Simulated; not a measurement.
Relaxed free-standing sheet of HfS3:

```
CELL_PARAMETERS angstrom
3.58126 0.00000 0.00000
0.00000 5.06957 0.00000
0.00000 0.00000 37.79791
ATOMIC_POSITIONS crystal
S 0.25000 0.63037 0.42228
S 0.25000 0.21636 0.42228
Hf 0.75000 0.42337 0.46345
S 0.75000 0.92337 0.48728
S 0.25000 0.42338 0.51272
Hf 0.25000 0.92338 0.53655
S 0.75000 0.13039 0.57772
S 0.75000 0.71638 0.57772
```

Computed with an electronic-structure code, DFT PBE+D3(BJ), scalar-relativistic, plane waves, PAW. Cutoff 420 eV; k points 8×6×1 on the computed 8-atom cell (Γ-centred); Gaussian smearing, width 0.02 eV; no spin polarisation. No periodic images along c.

```json
{
 "Band gap on the sampled k points": "1.06 eV",
 "Least direct gap": "1.16 eV",
 "Ionisation potential from the Kohn-Sham band edge": "5.90 eV",
 "Electron affinity from the Kohn-Sham band edge": "4.84 eV",
 "Bader charges (e)": "S1 -0.49, S2 -0.49, Hf3 2.08, S4 -1.09, S5 -1.09, Hf6 2.08, S7 -0.49, S8 -0.49"
}
```

Path Γ–X–S–Y–Γ–S, 16 steps a segment, one row in 4; levels in eV from the Fermi level, bands counted among those of the PAW valence electrons:

```
k (1/Å) point band 42  band 43  band 44  band 45  band 46  band 47
  0.000      Γ    -0.81    -0.65    -0.62     0.53     1.28     3.29
  0.219           -1.16    -0.95    -0.80     1.09     1.79     3.23
  0.439           -1.52    -1.26    -1.16     2.08     2.45     3.39
  0.658           -2.20    -1.32    -1.32     2.94     2.97     3.38
  0.877      X    -2.43    -1.36    -1.36     3.15     3.15     3.64
  1.032           -2.21    -1.45    -1.45     2.96     2.96     3.60
  1.187           -1.98    -1.55    -1.55     2.54     2.54     2.90
  1.342           -2.10    -1.56    -1.56     1.55     1.55     2.86
  1.497      S    -2.18    -1.63    -1.63     1.04     1.04     3.06
  1.716           -2.00    -1.57    -1.57     1.02     1.02     2.90
  1.935           -1.61    -1.44    -1.44     0.94     0.94     2.49
  2.155           -1.34    -1.10    -1.10     0.88     0.88     1.71
  2.374      Y    -1.27    -0.76    -0.76     0.84     0.84     1.29
  2.529           -1.15    -0.82    -0.65     1.02     1.25     1.30
  2.684           -1.04    -0.83    -0.55     0.84     1.31     2.21
  2.839           -0.83    -0.82    -0.55     0.62     1.30     2.95
  2.994      Γ    -0.81    -0.65    -0.62     0.53     1.28     3.29
  3.262           -1.04    -1.00    -0.83     1.17     1.77     3.08
  3.531           -1.66    -1.32    -1.18     2.31     2.46     2.47
  3.799           -1.86    -1.54    -1.46     1.48     1.58     2.69
  4.068      S    -2.18    -1.63    -1.63     1.04     1.04     3.06
```

Spin-orbit coupling is left out, which matters for the bands of heavy elements.

Time and hardware: the PBE+D3(BJ) single point behind this (8 atoms in its input) needed 89 s of wall time on 2 threads (processor not recorded). Command: `dft run input.yaml --threads 2 --pin off --max-ram 6144MiB --backend cpu --events-out ev --progress --plain --runs-dir out`. The program was a development build.
